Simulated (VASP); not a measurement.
NaHF2:

```
Na F H
1.0
     1.73700    1.00286    4.58333
    -1.73700    1.00286    4.58333
     0.00000   -2.00571    4.58333
Na F H
1 2 1
Direct
  0.00000 0.00000 0.00000
  0.58240 0.58240 0.58240
  0.41760 0.41760 0.41760
  0.50000 0.50000 0.50000
```

```yaml
Program: VASP 6.6.1
Task: single point
Functional: PBE
Potentials_or_basis: VASP PAW PBE potentials, release 64 (Na_pv, F, H)
Cutoff: 520 eV
k_mesh: 9 × 9 × 9
Occupations: fermi-dirac, width 0.05 eV
Spin: no spin polarisation
```

On this cell: pressure 1.9 GPa; largest force 0.361 eV/Å; band gap on the k mesh 6.95 eV, indirect (least direct gap 7.10 eV).

The same run follows on a disturbed copy (atoms moved at random, drawn with an rms of 0.05 Å):

```xyz
4
Lattice="1.7370 1.0029 4.5833 -1.7370 1.0029 4.5833 0.0000 -2.0057 4.5833" Properties=species:S:1:pos:R:3 pbc="T T T"
Na   -0.0688   -0.0082    0.0030
F     0.0229   -0.0168    8.0116
F    -0.0322   -0.0112    5.7624
H    -0.0028   -0.0129    6.8940
```

What does the disturbed cell give?

The energy moves by +4.0 meV/atom; pressure 2.5 GPa; largest force 0.651 eV/Å; band gap on the k mesh 6.94 eV, indirect (least direct gap 7.09 eV).

Forces on the atoms (eV/Å):
```
Na   0.183 -0.033  0.064
F   -0.118  0.033  0.640
F   -0.046  0.004 -0.591
H   -0.019 -0.004 -0.113
```

Stress tensor (GPa, compression positive):
```
 0.93 -0.20  0.49
-0.20  0.82 -0.14
 0.49 -0.14  5.66
```

Caveats: an odd mesh through Γ misses points on the zone boundary, where band edges often lie.

Time and hardware: of two timed runs behind this (PBE single point; inputs of 4 atoms), the shorter took 1.9 min of wall time and the longer 8 min, on one MPI rank of Intel Xeon Platinum 8488C (Sapphire Rapids). Launch command: `mpirun -np 1 vasp_std > vasp.out`. The hosts were shared with other jobs, which can slow a run.
